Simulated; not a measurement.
## Stationary points along a deformation path in WN$_{2}$

Computed with DFT PBEsol, scalar-relativistic, plane waves, PAW. Cutoff 420 eV, Γ-centred 12×12×4 k-points, Gaussian smearing of 0.05 eV. Spin–orbit coupling is left out, which matters for the heavy elements here. No spin polarisation. Energies are free energies at this smearing, counted from the undisturbed cell; pressure is positive in compression.

Reference structure (relaxed at this level; it needn't be the usual structure):

```
W N
1.0
     2.90152    0.00000    0.00000
    -1.45076    2.51279    0.00000
     0.00000    0.00000    7.73960
W N
2 4
Direct
  0.33333 0.66667 0.75000
  0.66667 0.33333 0.25000
  0.00000 0.00000 0.90987
  0.00000 0.00000 0.09013
  0.00000 0.00000 0.40987
  0.00000 0.00000 0.59013
```

At fixed volume and fractional coordinates, lengths along (0.000, 0.000, 1.000) are scaled against those across it; ρ is that ratio over its starting value. V = 9.405 Å³/atom. Δσ is the stress along the axis less the mean stress across it (compression positive).

| ρ | ΔE (meV/atom) | Δσ (GPa) | space group |
| --- | --- | --- | --- |
| 0.800 | 738.0 | 171.69 | P6_3/mmc |
| 0.850 | 387.7 | 123.64 | P6_3/mmc |
| 0.920 | 100.6 | 62.14 | P6_3/mmc |
| 0.960 | 23.9 | 30.06 | P6_3/mmc |
| 1.000 | 0.0 | 0.00 | P6_3/mmc |
| 1.050 | 33.6 | -35.05 | P6_3/mmc |
| 1.100 | 127.2 | -67.56 | P6_3/mmc |
| 1.200 | 456.4 | -124.74 | P6_3/mmc |
| 1.300 | 920.3 | -169.63 | P6_3/mmc |

Question: How does the stress give the slope of the energy, and where is the energy stationary?

Answer: Along the path d ln(length) is 2/3 d ln ρ on the axis and −1/3 d ln ρ across it, so dE/d ln ρ = −(2/3) V Δσ: the energy falls with ρ where Δσ is positive. Δσ vanishes or changes sign at ρ = 1.000 (P6_3/mmc), a minimum at 0.0 meV/atom. Pairs of stationary points between two samples would go unseen, and could change a minimum read from distant neighbours into a maximum.

Question: Integrate that slope from ρ = 1 to 1.200 by the trapezoid rule.

Answer: With V/N in Å³ and 1 eV/Å³ = 160.2 GPa the slopes at ρ = 1.000, 1.050, 1.100, 1.200 are 0, 1372, 2644, 4882 meV/atom per unit of ln ρ. The steps add 33.5 + 93.4 + 327.4 = 454.3 meV/atom, against 456.4 from the energies; the trapezoid rule misses the curvature of the slope within each step.

Forces appear on the atoms along this scan, and letting them relax would lower the energy and soften the response. The gap closes along the scan, which can put kinks into the curve.

Cost: 9 runs of about 0.71 core-minutes in all, on Intel Xeon Platinum 8375C (Ice Lake) (shared hosts).